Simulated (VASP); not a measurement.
# Cr (P6_3/mmc) in VASP: further runs

The runs below take Cr through single point, with PBEsol.

All numbers are computed with VASP 6.6.1; they aren't measurements. Logs are shortened: lines on timing, memory, paths and dates and some standing lists are left out, and cuts for length are marked.

## 1. The crystal as given

The structure is hexagonal, space group P6_3/mmc (No. 194). The conventional cell has a = 2.714 Å, b = 2.714 Å, c = 4.410 Å, α = 90.00°, β = 90.00°, γ = 120.00°. Cr (site symmetry -6m2) has 12 Cr at 2.71 Å as nearest neighbours.

This isn't the form of Cr at room conditions, which is bcc.

## 2. Single point, PBEsol, collinear spin, ferromagnetic start

Contents of INCAR:

```
SYSTEM = Cr
ADDGRID = .FALSE.
ALGO = Normal
EDIFF = 1E-6
ENCUT = 400
GGA = PS
ISIF = 2
ISMEAR = 1
ISPIN = 2
LASPH = .TRUE.
LCHARG = .FALSE.
LMAXMIX = 4
LORBIT = 11
LREAL = .FALSE.
LWAVE = .FALSE.
MAGMOM = 3 3
NELM = 100
PREC = Accurate
SIGMA = 0.1
```

Contents of KPOINTS:

```
k-points
0
G
  15 15 8
  0 0 0
```

Contents of POSCAR:

```
Cr
1.0
    2.7140000000      0.0000000000      0.0000000000
   -1.3570000000      2.3503929459      0.0000000000
    0.0000000000      0.0000000000      4.4100000000
Cr
2
Direct
    0.6666666667      0.3333333333      0.7500000000
    0.3333333333      0.6666666667      0.2500000000
```

Potentials or basis: VASP PAW PBE potentials, release 64 (Cr_pv).

Started as:

```
cat potpaw_PBE.64/Cr_pv/POTCAR > POTCAR
mpirun -np 1 vasp_std > vasp.out
```

OUTCAR:

```text
SYSTEM = Cr
   EDIFF = 1E-6
   ENCUT = 400
   GGA = PS
   ISIF = 2
   ISMEAR = 1
   ISPIN = 2
   LASPH = .TRUE.
   LORBIT = 11
   LREAL = .FALSE.
   NELM = 100
   PREC = Accurate

 Found    135 irreducible k-points:

 Following reciprocal coordinates:
            Coordinates               Weight
  0.000000  0.000000  0.000000      1.000000
  0.066667 -0.000000  0.000000      6.000000
  0.133333  0.000000  0.000000      6.000000
  0.200000 -0.000000  0.000000      6.000000
  0.266667  0.000000  0.000000      6.000000
  0.333333  0.000000  0.000000      6.000000
   k-points           NKPTS =    135   k-points in BZ     NKDIM =    135   number of bands    NBANDS=     19
   number of dos      NEDOS =    301   number of ions     NIONS =      2
   total plane-waves  NPLWV =   9720
   dimension x,y,z NGX =    18 NGY =   18 NGZ =   30
   dimension x,y,z NGXF=    36 NGYF=   36 NGZF=   60
   ions per type =               2
   NGX,Y,Z   is equivalent  to a cutoff of  11.03, 11.03, 11.31 a.u.
   NGXF,Y,Z  is equivalent  to a cutoff of  22.05, 22.05, 22.62 a.u.
 SYSTEM =  Cr
   PREC   = accura    normal or accurate (medium, high low for compatibility)
   ISTART =      0    job   : 0-new  1-cont  2-samecut
   ICHARG =      2    charge: 1-file 2-atom 10-const
   ISPIN  =      2    spin polarized calculation?
   LNONCOLLINEAR =      F non collinear calculations
   LSORBIT =      F    spin-orbit coupling
   LASPH  =      T    aspherical Exc in radial PAW
   ENCUT  =  400.0 eV  29.40 Ry    5.42 a.u.   4.43  4.43  7.19*2*pi/ulx,y,z
   NELM   =    100;   NELMIN=  2; NELMDL= -5     # of ELM steps
   EDIFF  = 0.1E-05   stopping-criterion for ELM
   LREAL  =      F    real-space projection
   EDIFFG = 0.1E-04   stopping-criterion for IOM
   NSW    =      0    number of steps for IOM
   IBRION =     -1    ionic relax: 0-MD 1-quasi-New 2-CG
   NFREE  =      0    steps in history (QN), initial steepest desc. (CG)
   ISIF   =      2    stress and relaxation
   ISYM   =      2    0-nonsym 1-usesym 2-fastsym
   POTIM  = 0.5000    time-step for ionic-motion
   TEBEG  =    0.0;   TEEND  =   0.0 temperature during run
   PSTRESS=    0.0 pullay stress
   NELECT =      24.0000    total number of electrons
   NUPDOWN=      -1.0000    fix difference up-down
   EMIN   =  10.00;   EMAX   =-10.00  energy-range for DOS
   EFERMI =   0.00;   METHOD = LEGACY
   ISMEAR =     1;   SIGMA  =   0.10  broadening in eV -4-tet -1-fermi 0-gaus
   EFERMI_NEDOS =   21; number of points for ismear=-14 and -15
   IALGO  =     38    algorithm
   IMIX   =      4    mixing-type and parameters
     AMIX     =   0.40;   BMIX     =  1.00
     AMIX_MAG =   1.60;   BMIX_MAG =  1.00
  volume/ion in A,a.u.               =      14.07        94.92
  Fermi-wavevector in a.u.,A,eV,Ry     =   1.552681  2.934142 32.801180  2.410819
  Thomas-Fermi vector in A             =   2.657021
   LORBIT       =     11    0 simple, 1 ext, 2 COOP (PROOUT), +10 PAW based schemes
   GGA     = PS    functional components
   LHFCALC =     F    Hartree Fock is set to
   AEXX    =    0.0000 exact exchange contribution
   IVDW    =     0    specifies the selected vdW correction
   LEPSILON=     F    determine dielectric tensor
   LRPA    =     F    only Hartree local field effects (RPA)
 spin polarized calculation
 Methfessel and Paxton  Order N= 1 SIGMA  =   0.10
  energy-cutoff  :      400.00
  volume of cell :       28.13
 maximum number of plane-waves:       537
 NGX is ok and might be reduce to    18
   NGX =  9   NGY =  9   NGZ = 15

 number of electron      24.0000004 magnetization       1.8171729

 Free energy of the ion-electron system (eV)
  ---------------------------------------------------
  ext. energy  EPLUGINS =         0.00000000
  ---------------------------------------------------
  free energy    TOTEN  =       -18.90039427 eV

  energy without entropy =      -18.90087613  energy(sigma->0) =      -18.90055489

 E-fermi :   8.1375     XC(G=0): -12.6928

 val. band max:        8.1344233281   @ k =   0.2667   0.2667   0.0000
 cond. band min:       8.1416742891   @ k =   0.4000   0.0667   0.2500
 fundamental gap:      0.0072509610
 Fermi energy:         8.1374869833

 spin component 1

 k-point     1 :       0.0000    0.0000    0.0000
  band No.  band energies     occupation
      1     -35.1758      1.00000
      2     -34.8336      1.00000
      3     -34.8336      1.00000
      4     -34.7664      1.00000
      5     -34.7664      1.00000
      6     -34.6857      1.00000
[... 11 lines left out ...]
     18       9.5175     -0.00000
     19      14.9595      0.00000

 k-point     2 :       0.0667   -0.0000    0.0000
  band No.  band energies     occupation
      1     -35.1686      1.00000
      2     -34.8488      1.00000
      3     -34.8385      1.00000
      4     -34.7827      1.00000
      5     -34.7689      1.00000
      6     -34.6883      1.00000
[... 11 lines left out ...]
     18      10.1508      0.00000
     19      14.9600      0.00000

 k-point     3 :       0.1333    0.0000    0.0000
  band No.  band energies     occupation
      1     -35.1481      1.00000
      2     -34.8924      1.00000
      3     -34.8521      1.00000
      4     -34.8280      1.00000
      5     -34.7760      1.00000
      6     -34.6963      1.00000
[... 11 lines left out ...]
     18      11.2014      0.00000
     19      14.9613      0.00000

 k-point     4 :       0.2000   -0.0000    0.0000
  band No.  band energies     occupation
      1     -35.1163      1.00000
      2     -34.9582      1.00000
      3     -34.8930      1.00000
      4     -34.8721      1.00000
      5     -34.7870      1.00000
      6     -34.7097      1.00000
[... 11 lines left out ...]
     18      12.3743      0.00000
     19      14.9640      0.00000

 k-point     5 :       0.2667    0.0000    0.0000
  band No.  band energies     occupation
      1     -35.0761      1.00000
      2     -35.0338      1.00000
      3     -34.9667      1.00000
      4     -34.8939      1.00000
      5     -34.8000      1.00000
      6     -34.7286      1.00000
[... 11 lines left out ...]
     18      13.6265      0.00000
     19      14.9732      0.00000

 k-point     6 :       0.3333    0.0000    0.0000
  band No.  band energies     occupation
      1     -35.1068      1.00000
      2     -35.0357      1.00000
      3     -35.0322      1.00000
      4     -34.9147      1.00000
      5     -34.8128      1.00000
      6     -34.7526      1.00000
[... 11 lines left out ...]
     18      14.9271      0.00000
     19      14.9904      0.00000

 [... further k-points ...]

 spin component 2

 k-point     1 :       0.0000    0.0000    0.0000
  band No.  band energies     occupation
      1     -34.4038      1.00000
      2     -33.9709      1.00000
      3     -33.9709      1.00000
      4     -33.9034      1.00000
      5     -33.9026      1.00000
      6     -33.9026      1.00000
[... 11 lines left out ...]
     18      10.3678      0.00000
     19      15.9460      0.00000

 k-point     2 :       0.0667   -0.0000    0.0000
  band No.  band energies     occupation
      1     -34.3965      1.00000
      2     -33.9865      1.00000
      3     -33.9759      1.00000
      4     -33.9192      1.00000
      5     -33.9061      1.00000
      6     -33.9051      1.00000
[... 11 lines left out ...]
     18      10.8745      0.00000
     19      15.9457      0.00000

 k-point     3 :       0.1333    0.0000    0.0000
  band No.  band energies     occupation
      1     -34.3754      1.00000
      2     -34.0311      1.00000
      3     -33.9898      1.00000
      4     -33.9656      1.00000
      5     -33.9142      1.00000
      6     -33.9123      1.00000
[... 11 lines left out ...]
     18      11.8494      0.00000
     19      15.9501      0.00000

 k-point     4 :       0.2000   -0.0000    0.0000
  band No.  band energies     occupation
      1     -34.3429      1.00000
      2     -34.0985      1.00000
      3     -34.0321      1.00000
      4     -34.0103      1.00000
      5     -33.9278      1.00000
      6     -33.9235      1.00000
[... 11 lines left out ...]
     18      12.9806      0.00000
     19      15.9718      0.00000

 k-point     5 :       0.2667    0.0000    0.0000
  band No.  band energies     occupation
      1     -34.3018      1.00000
      2     -34.1760      1.00000
      3     -34.1075      1.00000
      4     -34.0325      1.00000
      5     -33.9471      1.00000
      6     -33.9367      1.00000
[... 11 lines left out ...]
     18      14.2010      0.00000
     19      16.0119      0.00000

 k-point     6 :       0.3333    0.0000    0.0000
  band No.  band energies     occupation
      1     -34.2569      1.00000
      2     -34.2509      1.00000
      3     -34.1781      1.00000
      4     -34.0537      1.00000
      5     -33.9716      1.00000
      6     -33.9497      1.00000
[... 11 lines left out ...]
     18      15.4722      0.00000
     19      15.9056      0.00000

 [... further k-points ...]

------------------------ aborting loop because EDIFF is reached ----------------------------------------

  FORCE on cell =-STRESS in cart. coord.  units (eV):
  Direction    XX          YY          ZZ          XY          YZ          ZX
  --------------------------------------------------------------------------------------
  -------------------------------------------------------------------------------------
  Total       -6.0518181     -6.0518181     -5.3024249      0.0000000     -0.0000000     -0.0000000
  in kB     -344.6732189   -344.6732189   -301.9925316      0.0000000     -0.0000000     -0.0000000
  external PRESSURE =    -330.4463232 kB  Pullay stress =       0.0000000 kB

 VOLUME and BASIS-vectors are now :
 -----------------------------------------------------------------------------
  energy-cutoff  :      400.00
  volume of cell :       28.13
      direct lattice vectors                 reciprocal lattice vectors
     2.714000000  0.000000000  0.000000000     0.368459838  0.212730387  0.000000000
    -1.357000000  2.350392946  0.000000000     0.000000000  0.425460773  0.000000000
     0.000000000  0.000000000  4.410000000     0.000000000  0.000000000  0.226757370

 POSITION                                       TOTAL-FORCE (eV/Angst)
 -----------------------------------------------------------------------------------
      1.35700      0.78346      3.30750        -0.000000      0.000000      0.000000
     -0.00000      1.56693      1.10250         0.000000     -0.000000      0.000000
 -----------------------------------------------------------------------------------
    total drift:                               -0.000000      0.000000     -0.000000

  FREE ENERGIE OF THE ION-ELECTRON SYSTEM (eV)
  ---------------------------------------------------
  free  energy   TOTEN  =       -18.9003942702 eV

  energy  without entropy=      -18.9008761280  energy(sigma->0) =      -18.90055489

 total charge

# of ion       s       p       d       tot
------------------------------------------
    1        0.376   6.283   4.054  10.712
    2        0.376   6.283   4.054  10.712
--------------------------------------------------
tot          0.751  12.566   8.107  21.424

 magnetization (x)

# of ion       s       p       d       tot
------------------------------------------
    1        0.001   0.024   0.815   0.840
    2        0.001   0.024   0.815   0.840
--------------------------------------------------
tot          0.002   0.048   1.630   1.680
```

It took 56 s on 1 thread of Intel Xeon Platinum 8488C (Sapphire Rapids), shared host; peak memory 0.18 GiB.

The run converged, but some of its settings lie outside the range that counts as converged, so its numbers aren't taken as properties of the crystal.

What came out:

| Property | Result |
| --- | --- |
| Free energy | -18.9004 eV |
| Pressure | -33.0 GPa |
| Band gap on the k mesh | none (metal or under the smearing width) |
| Net moment | 1.82 μB per cell |
| Site moments | Cr +0.84 μB |
| Valence electrons inside the program's atomic spheres | Cr 10.71 |

Caveat: the pressure on the cell as given is tens of GPa; the PAW data sets were made with another functional, which shifts forces and pressure a little.

## 3. Single point, PBEsol, collinear spin, ferromagnetic start

Edit INCAR of step 2 so:

```diff
@@ -18,2 +18,2 @@
 PREC = Accurate
-SIGMA = 0.1
+SIGMA = 0.4
```

KPOINTS is that of step 2.

POSCAR is that of step 2.

Potentials or basis: VASP PAW PBE potentials, release 64 (Cr_pv).

Started as:

```
cat potpaw_PBE.64/Cr_pv/POTCAR > POTCAR
mpirun -np 1 vasp_std > vasp.out
```

OUTCAR:

```text
SYSTEM = Cr
   EDIFF = 1E-6
   ENCUT = 400
   GGA = PS
   ISIF = 2
   ISMEAR = 1
   ISPIN = 2
   LASPH = .TRUE.
   LORBIT = 11
   LREAL = .FALSE.
   NELM = 100
   PREC = Accurate

 Found    135 irreducible k-points:

 Following reciprocal coordinates:
            Coordinates               Weight
  0.000000  0.000000  0.000000      1.000000
  0.066667 -0.000000  0.000000      6.000000
  0.133333  0.000000  0.000000      6.000000
  0.200000 -0.000000  0.000000      6.000000
  0.266667  0.000000  0.000000      6.000000
  0.333333  0.000000  0.000000      6.000000
   k-points           NKPTS =    135   k-points in BZ     NKDIM =    135   number of bands    NBANDS=     19
[... 357 lines left out ...]
 -----------------------------------------------------------------------------
  energy-cutoff  :      400.00
  volume of cell :       28.13
      direct lattice vectors                 reciprocal lattice vectors
     2.714000000  0.000000000  0.000000000     0.368459838  0.212730387  0.000000000
    -1.357000000  2.350392946  0.000000000     0.000000000  0.425460773  0.000000000
     0.000000000  0.000000000  4.410000000     0.000000000  0.000000000  0.226757370

 POSITION                                       TOTAL-FORCE (eV/Angst)
 -----------------------------------------------------------------------------------
      1.35700      0.78346      3.30750        -0.000000      0.000000      0.000000
     -0.00000      1.56693      1.10250         0.000000     -0.000000      0.000000
 -----------------------------------------------------------------------------------
    total drift:                               -0.000000      0.000000     -0.000000

  FREE ENERGIE OF THE ION-ELECTRON SYSTEM (eV)
  ---------------------------------------------------
  free  energy   TOTEN  =       -18.8981294618 eV

  energy  without entropy=      -18.8897454928  energy(sigma->0) =      -18.89533481

 total charge

# of ion       s       p       d       tot
------------------------------------------
    1        0.376   6.282   4.054  10.712
    2        0.376   6.282   4.054  10.712
--------------------------------------------------
tot          0.751  12.564   8.108  21.424

 magnetization (x)

# of ion       s       p       d       tot
------------------------------------------
    1        0.001   0.022   0.753   0.775
    2        0.001   0.022   0.753   0.775
--------------------------------------------------
tot          0.002   0.043   1.505   1.550
```

OSZICAR:

```text
N       E                     dE             d eps       ncg     rms          rms(c)
DAV:   1     0.211568914287E+03    0.21157E+03   -0.12793E+04 10340   0.129E+03
DAV:   2    -0.142475648549E+02   -0.22582E+03   -0.22090E+03 10447   0.394E+02
DAV:   3    -0.212249402736E+02   -0.69774E+01   -0.68378E+01 10829   0.829E+01
DAV:   4    -0.213210726502E+02   -0.96132E-01   -0.96066E-01 13084   0.890E+00
DAV:   5    -0.213229704065E+02   -0.18978E-02   -0.18965E-02 11637   0.120E+00    0.194E+01
DAV:   6    -0.186928945457E+02    0.26301E+01   -0.17228E+01 10587   0.448E+01    0.547E+00
DAV:   7    -0.188904072166E+02   -0.19751E+00   -0.69058E-01 11175   0.756E+00    0.280E+00
DAV:   8    -0.189000208276E+02   -0.96136E-02   -0.28346E-02 12240   0.126E+00    0.102E+00
DAV:   9    -0.188957761672E+02    0.42447E-02   -0.90422E-03 11816   0.775E-01    0.368E-01
DAV:  10    -0.188972005846E+02   -0.14244E-02   -0.35687E-03 11133   0.431E-01    0.205E-01
DAV:  11    -0.188976385400E+02   -0.43796E-03   -0.33344E-04 13035   0.157E-01    0.121E-01
DAV:  12    -0.188979719825E+02   -0.33344E-03   -0.22238E-04 11747   0.111E-01    0.540E-02
DAV:  13    -0.188980874339E+02   -0.11545E-03   -0.96894E-05 11113   0.660E-02    0.345E-02
DAV:  14    -0.188981085084E+02   -0.21075E-04   -0.15094E-05 11658   0.282E-02    0.236E-02
DAV:  15    -0.188981274306E+02   -0.18922E-04   -0.25250E-05 11036   0.316E-02    0.957E-03
DAV:  16    -0.188981297210E+02   -0.22904E-05   -0.54190E-06 11043   0.150E-02    0.315E-03
DAV:  17    -0.188981294618E+02    0.25919E-06   -0.62599E-07  6267   0.553E-03
   1 F= -.18898129E+02 E0= -.18895335E+02  d E =-.838397E-02  mag=     1.6748
```

It took 73 s on 1 thread of Intel Xeon Platinum 8488C (Sapphire Rapids), shared host; peak memory 0.18 GiB.

The run converged, but some of its settings lie outside the range that counts as converged, so its numbers aren't taken as properties of the crystal.

What came out:

```yaml
Free_energy: -18.8981 eV
Pressure: -33.4 GPa
Band_gap_on_the_k_mesh: none (metal or under the smearing width)
Net_moment: 1.68 μB per cell
Site_moments: Cr +0.78 μB
Valence_electrons_inside_the_program's_atomic_spheres: Cr 10.71
```

Caveat: the pressure on the cell as given is tens of GPa; the PAW data sets were made with another functional, which shifts forces and pressure a little.

## 4. Single point, PBEsol, collinear spin, ferromagnetic start

Edit INCAR of step 3 so:

```diff
@@ -18,2 +18,2 @@
 PREC = Accurate
-SIGMA = 0.4
+SIGMA = 0.2
```

KPOINTS is that of step 3.

POSCAR is that of step 3.

Started as:

```
cat potpaw_PBE.64/Cr_pv/POTCAR > POTCAR
mpirun -np 1 vasp_std > vasp.out
```

It took 62 s on 1 thread of Intel Xeon Platinum 8488C (Sapphire Rapids), shared host; peak memory 0.18 GiB.

These settings aren't checked as converged: the numbers below hold their error.

Results:

```yaml
Free_energy: -18.8992 eV
Pressure: -33.1 GPa
Band_gap_on_the_k_mesh: none (metal or under the smearing width)
Net_moment: 1.84 μB per cell
Site_moments: Cr +0.85 μB
Valence_electrons_inside_the_program's_atomic_spheres: Cr 10.71
```

Caveat: the pressure on the cell as given is tens of GPa; the PAW data sets were made with another functional, which shifts forces and pressure a little.

(Continued in part 2 of 2.)
